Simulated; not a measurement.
Runs of the program on Br. Symmetry: I4/mmm, No. 139, tetragonal system. Conventional cell: a = 2.847 Å, b = 2.847 Å, c = 7.155 Å, α = 90.00°, β = 90.00°, γ = 90.00°. Br (site symmetry 4/mmm) is surrounded by 4 Br at 2.85 Å.

```csv
level,cutoff (eV),gap on the mesh (eV),pressure (GPa),relaxed volume (Å³/atom)
r2SCAN,500,none,0.0,29.93
PBEsol,420,none,0.0,(a)
RPBE,420,none,0.0,44.26
LDA,420,none,0.0,(b)
BLYP,420,none,0.0,53.70
```

Alike in all rows: task relaxation of cell and atoms; potentials or basis built-in PAW; no spin polarisation; cell relaxed; k mesh 13 × 13 × 13; smearing fermi-dirac 0.05 eV.

Fill in the values left out.

(a) 29.06; (b) 26.38.

Caveats: the plane-wave basis is chosen anew once the cell has moved, so the energies of steps on either side of that aren't comparable; an odd number of electrons without spin polarisation forces a metal; a magnetic or distorted state may lie lower; the PAW data sets come from PBE, with cores solved anew for the run's functional, which leaves a small shift of forces and pressure; the volume moved by over 15 % (some runs).

A k mesh can miss the band edges, and the runs leave out spin-orbit coupling on Br.

A gap of «none» marks a metal or a gap under the smearing width.

Runs at the PBE level aren't shown here.

Wall-clock times: LDA cell relaxation, 11 s; PBEsol cell relaxation, 13 s; r2SCAN cell relaxation, 31 s; RPBE cell relaxation, 40 s; BLYP cell relaxation, 57 s. They ran on 2 threads of Arm Neoverse V1. Each time covers all that its run computed. The hosts were shared, and the program was a development build.
